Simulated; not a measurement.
A run of the program is set up as follows.

The input input.yaml:

```yaml
crystal:
  lattice:
    - [3.861, 0.0, 0.0]
    - [-1.9305, 3.343724084, 0.0]
    - [0.0, 0.0, 5.297]
  atoms:
    - { symbol: Te, position: [0.674669, 0.338456, 0.750229] }
    - { symbol: Te, position: [0.32365, 0.668797, 0.252864] }
    - { symbol: Ni, position: [-0.013976, 0.005871, -0.005008], spin: 1.0 }
kpoints:
  mp_grid: { grid: [8, 8, 5] }
scf:
  occupations: { method: fermi_dirac, width: 0.05 }
hamiltonian:
  xc: pbe
  pseudopotentials: { kind: all_electron, lapw: { basis_error: 0.001 } }
magnetization:
  spin_polarized: true
output:
  forces: true
  stress: true
  eigenvalues: true
  populations: true
```

Potentials or basis: all-electron LAPW, scalar-relativistic.

Launch:

```console
$ dft run input.yaml --threads 4 --pin off --max-ram 12288MiB --backend cpu --events-out ev --progress --plain --runs-dir out
```

(1) What does it give for the band gap on the k mesh?

(2) Predict the net moment.

(3) What does it give for the largest force?

Answers

(1) none (metal or under the smearing width).

(2) 0.00 μB per cell.

(3) 0.550 eV/Å.

Caveat: the starting moments weren't kept.

Timing: the PBE single point behind this (3 atoms in its input) took 5.8 min of wall time on 4 threads of AMD EPYC (Zen 3), with a peak memory of 1.5 GiB. The host was shared, so the time is rough. The program was a development build.
